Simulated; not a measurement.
Input, command and steps of a relaxation.

```yaml
crystal:
  lattice:
    - [3.72701343, 0.0, 0.0]
    - [0.0, 3.72701343, 0.0]
    - [0.0, 0.0, 3.72701343]
  atoms:
    - { symbol: Zn, position: [0.0, 0.0, 0.0] }
    - { symbol: Ni, position: [0.0, 0.5, 0.5] }
    - { symbol: Ni, position: [0.5, 0.5, 0.0] }
    - { symbol: Ni, position: [0.5, 0.0, 0.5] }
    - { symbol: "N", position: [0.5, 0.5, 0.5] }
basis:
  ecutwfc: 420
kpoints:
  mp_grid: { grid: [10, 10, 10] }
hamiltonian:
  xc: pbe
scf:
  occupations: { method: gaussian, width: 0.1 }
output:
  forces: true
  stress: true
  eigenvalues: true
relax:
  adjacent_minimum: "off"
  f_tol: 0.005
  max_steps: 80
  cell: { stress_tol: 0.05 }
```

```bash
dft run input.yaml --threads 1 --pin off --max-ram 2560MiB --backend cpu --events-out ev --progress --plain --runs-dir out
```

All numbers below come from DFT PBE, scalar-relativistic, plane waves, PAW.

Of 7 frames 6 are shown, positions in Å and forces in eV/Å; the SCF threshold varies from step to step. Steps run on the plane waves of an earlier cell, with a Pulay correction in the pressure. The basis is chosen afresh for the last frame, the zero of the energies, and at times for earlier ones too; energy and pressure step there, also at an unchanged geometry. Spin polarisation was left out; whether the Ni atoms would carry moments isn't shown by this run.

```xyz
5
Lattice="3.7270 0.0000 0.0000 0.0000 3.7270 0.0000 0.0000 0.0000 3.7270" Properties=species:S:1:pos:R:3:forces:R:3 pbc="T T T" step=1 free_energy_over_end_meV_per_atom=6.18 pressure_GPa=6.38
Zn    0.0000    0.0000    0.0000    0.0000    0.0000    0.0000
Ni    0.0000    1.8635    1.8635    0.0000    0.0000    0.0000
Ni    1.8635    1.8635    0.0000    0.0000    0.0000    0.0000
Ni    1.8635    0.0000    1.8635    0.0000    0.0000    0.0000
N     1.8635    1.8635    1.8635    0.0000    0.0000    0.0000
5
Lattice="3.7451 0.0000 0.0000 0.0000 3.7451 0.0000 0.0000 0.0000 3.7451" Properties=species:S:1:pos:R:3:forces:R:3 pbc="T T T" step=2 free_energy_over_end_meV_per_atom=1.95 pressure_GPa=3.20
Zn    0.0000    0.0000    0.0000    0.0000    0.0000    0.0000
Ni    0.0000    1.8726    1.8726    0.0000    0.0000    0.0000
Ni    1.8726    1.8726    0.0000    0.0000    0.0000    0.0000
Ni    1.8726    0.0000    1.8726    0.0000    0.0000    0.0000
N     1.8726    1.8726    1.8726    0.0000    0.0000    0.0000
5
Lattice="3.7637 0.0000 0.0000 0.0000 3.7637 0.0000 0.0000 0.0000 3.7637" Properties=species:S:1:pos:R:3:forces:R:3 pbc="T T T" step=3 free_energy_over_end_meV_per_atom=0.61 pressure_GPa=0.16
Zn    0.0000    0.0000    0.0000    0.0000    0.0000    0.0000
Ni    0.0000    1.8819    1.8819    0.0000    0.0000    0.0000
Ni    1.8819    1.8819    0.0000    0.0000    0.0000    0.0000
Ni    1.8819    0.0000    1.8819    0.0000    0.0000    0.0000
N     1.8819    1.8819    1.8819    0.0000    0.0000    0.0000
5
Lattice="3.7647 0.0000 0.0000 0.0000 3.7647 0.0000 0.0000 0.0000 3.7647" Properties=species:S:1:pos:R:3:forces:R:3 pbc="T T T" step=4 free_energy_over_end_meV_per_atom=0.63 pressure_GPa=0.00
Zn    0.0000    0.0000    0.0000    0.0000    0.0000    0.0000
Ni    0.0000    1.8824    1.8824    0.0000    0.0000    0.0000
Ni    1.8824    1.8824    0.0000    0.0000    0.0000    0.0000
Ni    1.8824    0.0000    1.8824    0.0000    0.0000    0.0000
N     1.8824    1.8824    1.8824    0.0000    0.0000    0.0000
5
Lattice="3.7647 0.0000 0.0000 0.0000 3.7647 0.0000 0.0000 0.0000 3.7647" Properties=species:S:1:pos:R:3:forces:R:3 pbc="T T T" step=5 free_energy_over_end_meV_per_atom=0.00 pressure_GPa=0.06
Zn    0.0000    0.0000    0.0000    0.0000    0.0000    0.0000
Ni    0.0000    1.8824    1.8824    0.0000    0.0000    0.0000
Ni    1.8824    1.8824    0.0000    0.0000    0.0000    0.0000
Ni    1.8824    0.0000    1.8824    0.0000    0.0000    0.0000
N     1.8824    1.8824    1.8824    0.0000    0.0000    0.0000
5
Lattice="3.7651 0.0000 0.0000 0.0000 3.7651 0.0000 0.0000 0.0000 3.7651" Properties=species:S:1:pos:R:3:forces:R:3 pbc="T T T" step=7 free_energy_over_end_meV_per_atom=0.00 pressure_GPa=0.00
Zn    0.0000    0.0000    0.0000    0.0000    0.0000    0.0000
Ni    0.0000    1.8825    1.8825    0.0000    0.0000    0.0000
Ni    1.8825    1.8825    0.0000    0.0000    0.0000    0.0000
Ni    1.8825    0.0000    1.8825    0.0000    0.0000    0.0000
N     1.8825    1.8825    1.8825    0.0000    0.0000    0.0000
```

The run took 56 s on 1 thread of Arm Neoverse V1, on a shared host, peak memory 0.41 GiB.